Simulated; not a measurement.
# Sn2Ir: the effect of functional

Crystal: Sn2Ir.

```xyz
3
Lattice="0.0000 3.1043 3.1043 3.1043 0.0000 3.1043 3.1043 3.1043 0.0000" Properties=species:S:1:pos:R:3 pbc="T T T"
Ir    0.0000    0.0000    0.0000
Sn    4.6565    4.6565    4.6565
Sn    1.5522    1.5522    1.5522
```

The cell isn't the ideal one: volume scaled by 0.94.

Alike in all runs:

```yaml
Program: an electronic-structure code
Task: single point
Potentials_or_basis: all-electron LAPW, scalar-relativistic
Cutoff: 266 eV (chosen from the basis error)
Basis_error_allowed: 0.002 eV/atom
k_mesh: 7 × 7 × 7
Occupations: fermi-dirac, width 0.05 eV
Spin: no spin polarisation
```

**Question.** One run gave: pressure 6.5 GPa. Which functional did it use?
A. LDA
B. r2SCAN
C. PBEsol

**Answer.** A.

| functional | pressure (GPa) |
| --- | --- |
| LDA | 6.5 |
| PBEsol | 9.8 |
| r2SCAN | 11.8 |

Timing: 3 timed runs behind this (inputs of 3 atoms) took 7.3 to 9.8 s of wall time each, on 2 threads of Arm Neoverse V2. The hosts were shared with other jobs. The program was a development build.
